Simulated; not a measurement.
## Structures of YOF: which is lowest?

Plane-wave DFT with scalar-relativistic PAW potentials, cutoff 420 eV, Γ-centred meshes chosen by cell and gap, Gaussian smearing with energies taken to zero width. Every cell was relaxed (cell and atoms) in a run of its own, within the symmetry of its start. Functional: PBE+D3(BJ).

Relaxed structures (starts from databases or built by putting these elements on another compound's sites):
A. R-3m, 6 atoms in the computed cell, a = 3.799 Å, c = 18.968 Å; sites (symmetry × multiplicity) Y 3m × 6, O 3m × 6, F 3m × 6; start: database
B. P4/nmm, 6 atoms in the computed cell, a = 3.838 Å, c = 5.462 Å; sites (symmetry × multiplicity) Y 4mm × 2, O -4m2 × 2, F -4m2 × 2; start: database

**Question.** Rank them by energy. Could pressure change the order?

**Answer.**
```tsv
structure	group	E − E(lowest) (meV/atom)	V (Å³/atom)	gap on mesh (eV)
A	R-3m	0.0	13.17	5.02
B	P4/nmm	11.5	13.41	5.14
```

A is lowest, 12 meV/atom under B. The lowest is also the densest of these, so pressure wouldn't bring one of the others in at first order. Other structures may lie lower than all of these, and vibrations aren't counted.

Time and hardware: of two timed runs behind this (PBE+D3(BJ) cell relaxation; inputs of 6 atoms), the shorter took 20 s of wall time and the longer 41 s, on one thread of Intel Xeon 6975P-C (Granite Rapids) or Intel Xeon at 2.7 GHz. The hosts were shared, so the times are rough. The program was a development build.
